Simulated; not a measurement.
MoS2:

```
CELL_PARAMETERS angstrom
3.16900 0.00000 0.00000
-1.58450 2.74443 0.00000
0.00000 0.00000 12.32400
ATOMIC_POSITIONS crystal
Mo 0.66667 0.33333 0.75000
Mo 0.33333 0.66667 0.25000
S 0.66667 0.33333 0.37700
S 0.33333 0.66667 0.87700
S 0.66667 0.33333 0.12300
S 0.33333 0.66667 0.62300
```

* Program: an electronic-structure code
* Task: relaxation of cell and atoms
* Functional: BLYP
* Potentials or basis: built-in PAW
* Cutoff: 420 eV (not typed: the program's choice for these potentials)
* k mesh: 10 × 10 × 3
* Occupations: fermi-dirac, width 0.05 eV
* Spin: no spin polarisation

At the start: volume 17.86 Å³/atom.

**Question.** Where does the relaxation end?

**Answer.** It ends after 27 steps and the volume is 29.45 Å³/atom (+64.9 %); space group P6_3/mmc (No. 194, to 0.05 Å).

The path:
```tsv
step	energy change (eV)	largest force (eV/Å)	volume (Å³)
1	0.0000	0.3290	107.18
2	-0.2328	0.4404	122.85
3	-0.3489	0.1847	123.94
4	-0.3698	0.0577	126.84
5	-0.3785	0.0298	130.77
6	-0.3789	0.0044	131.69
7	-0.3949	0.0045	131.69
8	-0.4057	0.0042	136.00
9	-0.4137	0.0747	141.54
10	-0.4177	0.0516	146.96
11	-0.4180	0.0142	148.22
12	-0.4180	0.0002	148.27
13	-0.4237	0.0006	148.27
14	-0.4257	0.0031	150.62
15	-0.4289	0.0515	156.16
16	-0.4301	0.0012	158.15
17	-0.4301	0.0696	163.72
18	-0.4308	0.0038	162.24
19	-0.4307	0.0005	163.06
20	-0.4307	0.0003	163.27
21	-0.4336	0.0005	163.27
22	-0.4347	0.0158	166.96
23	-0.4354	0.0451	172.13
24	-0.4356	0.0377	175.18
25	-0.4358	0.0010	175.53
26	-0.4356	0.0025	176.71
27	-0.4373	0.0027	176.71
```

Final structure:
```cif
data_structure
_symmetry_space_group_name_H-M 'P 1'
_symmetry_Int_Tables_number 1
_cell_length_a 3.2625
_cell_length_b 3.2625
_cell_length_c 19.1704
_cell_angle_alpha 90.000
_cell_angle_beta 90.000
_cell_angle_gamma 120.000
_cell_volume 176.71
loop_
_atom_site_label
_atom_site_type_symbol
_atom_site_fract_x
_atom_site_fract_y
_atom_site_fract_z
_atom_site_occupancy
Mo1 Mo 0.66667 0.33333 0.75000 1
Mo2 Mo 0.33333 0.66667 0.25000 1
S1 S 0.66667 0.33333 0.33165 1
S2 S 0.33333 0.66667 0.83165 1
S3 S 0.66667 0.33333 0.16835 1
S4 S 0.33333 0.66667 0.66835 1
```

Caveat: the volume moved by over 15 %; the plane-wave basis is chosen anew once the cell has moved, so the energies of steps on either side of that aren't comparable; this functional lacks dispersion, which binds the layers, so the pressure and a relaxed spacing across them are unreliable, and here the layers came unbound; the volume moved by +65 % from the deposited cell, more than functionals usually miss; the PAW data sets come from PBE, with cores solved anew for the run's functional, which leaves a small shift of forces and pressure.

Run time: the BLYP cell relaxation behind this (6 atoms in its input) took 5.5 min (wall time) on 2 threads of Intel Xeon at 2.5 GHz (Skylake/Cascade Lake), with a peak memory of 0.53 GiB. Command: `dft run input.yaml --threads 2 --pin off --max-ram 5632MiB --backend cpu --events-out ev --progress --plain --runs-dir out`. The host was shared, and the program was a development build.
